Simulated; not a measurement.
The cell is COD entry 1523302, as deposited and not checked against the literature; nothing was relaxed.

LiPt: DFT, PBEsol, PAW with the program's default frozen-core files, scalar-relativistic.

Command: `dft run input.yaml --threads 1 --pin off --max-ram 3072MiB --backend cpu --events-out ev --progress --plain --runs-dir out` The run took 26 s on 1 thread of Arm Neoverse V1, with other jobs on the host, peak memory 0.42 GiB.

```yaml
crystal:
  lattice:
    - [2.7280011685, 0.0, 0.0]
    - [-1.3640005842, 2.3625183135, 0.0]
    - [0.0, 0.0, 4.226]
  atoms:
    - { symbol: Li, position: [0.0, 0.0, 0.5] }
    - { symbol: Pt, position: [0.6666666667, 0.3333333333, 0.0] }
kpoints:
  mp_grid: { grid: [17, 17, 10] }
  band_path:
    path:
      - [0.0, 0.0, 0.0]
      - [0.5, 0.0, 0.0]
      - [0.3333333333, 0.3333333333, 0.0]
      - [0.0, 0.0, 0.0]
      - [0.0, 0.0, 0.5]
      - [0.5, 0.0, 0.5]
      - [0.3333333333, 0.3333333333, 0.5]
      - [0.0, 0.0, 0.5]
      - [0.5, 0.0, 0.5]
    npoints: 14
scf:
  occupations: { method: fermi_dirac, width: 0.03 }
hamiltonian:
  xc: pbesol
  pseudopotentials: { kind: paw }
output:
  forces: true
  stress: true
  eigenvalues: true
  efg: { contact_densities: true }
  populations: true
  bader: true
  dos: { projected: true, de: 0.2, e_range: [-14, 8] }
  write_density: true
  write_potential: true
  elf: true
  volumetric_format: npy
```

Output:

```
Pt: output.efg is read without spin–orbit coupling, which moves field gradients at and beside such atoms by some per cent and up to a factor of two; PAW files take it under magnetization.noncollinear and magnetization.spin_orbit
Engine: dft
Pseudopotentials: kind: paw
Pseudopotential: Li, paw, valence charge 3, recommended cutoff 420 eV (normal)
Pseudopotential: Pt, paw, valence charge 18, recommended cutoff 420 eV (normal)
Functional definition: PBEsol
  exchange = pbesol_x
  correlation = pbesol_c
Crystal: 2 atoms, lattice volume = 27.236 Å³
Basis set: ecut = 420 eV, 537 PW (Γ), exchange–correlation on 40×40×60 points (8 copies of the dense FFT grid, shifted against one another)
Bands: 15, of which v1, the nominal top of the filled ones, is band 11 counted from 1 (10 counted from 0)
Symmetry: 12 space group operations
Space group: P-6m2 (ITA 187), of the structure as read, at distance tolerance 3.0e-5 Å
k-points: 198 of 2890 (time reversal used)
Non-local potential: Li, projectors of the file, l = 0: 3, l = 1: 2, l = 2: 1
Non-local potential: Pt, projectors of the file, l = 0: 3, l = 1: 2, l = 2: 2, l = 3: 1
PAW form: soft (Blöchl's): semilocal exchange-correlation on the pseudo side does not see the compensation charge
PAW frozen core: Pt, regenerated for the run's functional, and the local potential with it (the file was generated under x = pbe(κ = 0.804, μ = 0.2195149727645171), c = pbe(β = 0.06672455060314922))
PAW one-centre angular grid: Li, 110 points (default); XC on 64 Gauss nodes
PAW one-centre angular grid: Pt, 590 points (default); XC on 64 Gauss nodes
Initial density: superposition of atomic densities (neutral atoms: chi_scale 0, normalization atom), corrected by the library's trained network
Initial wavefunctions: pseudopotential atomic-orbital guess
Functional: x = pbesol(κ = 0.804, μ = 0.12345679012345678), c = pbesol(β = 0.046)
SCF iter   1: F=—  HF=-12587.968622 eV  |F-HF|=—  |Δ(HF+E_count)|=         —  Δρ=7.14e-3  dr2=1.21e-2  ethr=1.77e-3  ⟨swp⟩=5.6  Hψ=14332  notcnv=0
preconditioner: auto → none  [metal: Δε(μ)=0.028 eV  Ē_g=10.874 eV  σ=0.030 eV  W_gap=0.22  n_scr=2 (ndim 8)  ℏωp=23.6 eV  f_vac=0.000  D(μ)=0.52/eV (n_scr^D=2)  sad-step TF]
SCF iter   2: F=—  HF=-12587.967092 eV  |F-HF|=—  |Δ(HF+E_count)|=   1.53e-3  Δρ=3.79e-3  dr2=3.91e-3  ethr=5.75e-5  ⟨swp⟩=2.1  Hψ=5371  notcnv=0  defer=46
SCF iter   3: F=—  HF=-12587.966272 eV  |F-HF|=—  |Δ(HF+E_count)|=   8.20e-4  Δρ=2.69e-4  dr2=2.01e-5  ethr=1.86e-5  ⟨swp⟩=2.6  Hψ=4418  notcnv=0  defer=46
SCF iter   4: F=—  HF=-12587.966268 eV  |F-HF|=—  |Δ(HF+E_count)|=   4.01e-6  Δρ=3.11e-5  dr2=2.61e-7  ethr=9.56e-8  ⟨swp⟩=2.3  Hψ=4476  notcnv=0  defer=46
iter 5 did not close the SCF: its close was put off for the readings that it lacked (scf_convergence_deferred on its scf_iter line)
SCF iter   5: F=-12587.966268 eV  HF=-12587.966268 eV  |F-HF|=3.93e-9  |Δ(HF+E_count)|=   2.53e-8  Δρ=6.80e-6  dr2=8.71e-9  ethr=1.24e-9  ⟨swp⟩=2.1  Hψ=4173  notcnv=0  defer=46
SCF iter   6: F=-12587.966268 eV  HF=-12587.966268 eV  |F-HF|=1.38e-10  |Δ(HF+E_count)|=   1.78e-9  Δρ=1.20e-6  dr2=2.94e-10  ethr=4.15e-11  ⟨swp⟩=5.1  Hψ=15538  notcnv=0
SCF 1 converged in 6 iterations: F = -12587.966268 eV  dr2 = 2.94e-10
  greatest PAW one-centre occupation: 1.000 electrons in one spin orbital (limit 2), on the Li atom at site 0 (counted from 0), in its partial waves of l = 0
NSCF: frozen V_eff on 113 k-points
SCF converged after 6 iterations
Free energy (F): -12587.966268 eV
Harris-Foulkes:  -12587.966268 eV  (|F-HF|=1.38e-10)
Internal energy: -12587.964492 eV  (E = F + TS)
E sigma→0 (E₀):  -12587.965380 eV
Entropy (-TS):   -0.001776 eV (-0.888 meV/atom)
Fermi energy:    14.104532 eV
--- Per-component energies (eV) ---
  E_band       = -345.155943
  E_kinetic    = 661.516689
  E_local      = -2407.902973  (includes V_loc(G=0)·N_el)
  E_nonlocal   = 169.450775
  E_hartree    = 926.175190
  E_xc         = -271.679457
  E_vxc        = -317.121356  (∫ρ·V_xc dr)
  E_paw        = -9336.148487  (= ΣΔE_a)
  E_vpaw       = -303.450529  (= ΣTr[D̂ρ^β])
  E_aug_tail   = 0.000204  (compensation charges beyond the density's cutoff)
  E_ewald      = -2329.663415
  E_core_change = 0.286981  (= ΣΔE_core)
  E_smearing   = -0.001776  (= −TS)
  E_closure    = 0.000000  (closes the sum)
  Σ components = -12587.966268   (vs F -12587.966268, Δ=0.00e0)
--- Forces (eV/Å), atoms counted from 1 ---
  atom   1  Li     0.00000000     0.00000000     0.00000000
  atom   2  Pt     0.00000000    -0.00000000    -0.00000000
  max |Σ_I F_I| component: 3.24e-17 eV/Å
--- Stress (GPa, compression-positive) ---
       -2.066831       0.000000       0.000000
        0.000000      -2.066831      -0.000000
        0.000000      -0.000000      -0.667531
  P = ⅓ Tr σ = -1.6004 GPa (-16.004 kbar)
--- PAW observables at the nuclei: V_zz in 10²¹ V/m², potentials from the cell's mean, atoms counted from 1 ---
  atom   1  Li V_zz =    -0.241111   η = 0.0000   by run symmetry: allowed
            electrostatic potential = -178.021849 V   contact ρ = 93.289476 e/Å³
  atom   2  Pt V_zz =   +20.626684   η = 0.0000   by run symmetry: allowed
            electrostatic potential = -16117.487957 V   contact ρ = 12069447.308387 e/Å³
--- Band table (eV; the first three rows and the last of 198) ---
  k-point 0: bands = ["-84.3582", "-38.4061", "-38.4061", "-38.3768", "-30.9910", "5.6343", "9.2487", "10.6460", "10.6460", "13.0839", "13.0839", "14.2154", "21.1590", "29.7705", "30.7897"]
  k-point 1: bands = ["-84.3582", "-38.4061", "-38.4061", "-38.3770", "-30.9906", "5.6534", "9.3040", "10.6472", "10.6472", "13.0784", "13.0784", "13.9519", "21.5259", "29.7325", "30.7929"]
  k-point 2: bands = ["-84.3582", "-38.4061", "-38.4061", "-38.3777", "-30.9895", "5.7034", "9.4741", "10.6505", "10.6505", "13.0640", "13.0640", "13.3027", "22.4799", "29.6299", "30.7707"]
  k-point 197: bands = ["-84.3265", "-38.7347", "-38.6816", "-38.3143", "-30.9373", "9.8796", "9.9249", "10.4762", "10.6653", "12.0847", "16.6219", "19.1628", "19.9028", "20.1263", "22.0760"]
--- Löwdin populations: 2 sites ---
  site symbol       q [e]
     0     Li      2.5738
     1     Pt     18.2065
  spilling = 0.010462 (of n_electrons = 21.000000)
--- Bader charges: 2 sites ---
  site symbol  charge [e]  shift [e]
     0     Li      0.8357     0.0009
     1     Pt     -0.8357     0.0009
  estimated error of the sums over rays = 1.3e-4 e
```

populations.tsv:

```
# site	symbol	l	j	q
# orbitals = lowdin
# n_electrons = 21.000000
# spilling = 0.010462
0	Li	0_1S	-	1.962360
0	Li	0_2S	-	0.611451
1	Pt	0_5S	-	1.974592
1	Pt	0_6S	-	1.099662
1	Pt	1_5P	-	5.995172
1	Pt	2_5D	-	9.137063
```

bader_charges.tsv:

```
# site	symbol	x_ang	y_ang	z_ang	partial_charge_e	electrons	volume_ang3	relative_density_drop	shared_charge_e	partial_wave_shift_e
# quadrature_error_electrons = 1.3e-4
0	Li	0.0000	0.0000	2.1130	0.83565	2.16435	3.35	-	0.83565	0.00094
1	Pt	1.3640	0.7875	0.0000	-0.83565	78.83565	23.88	-	-0.83565	0.00094
```

Spin polarisation is left out, and whether a magnetic state lies lower isn't shown here.
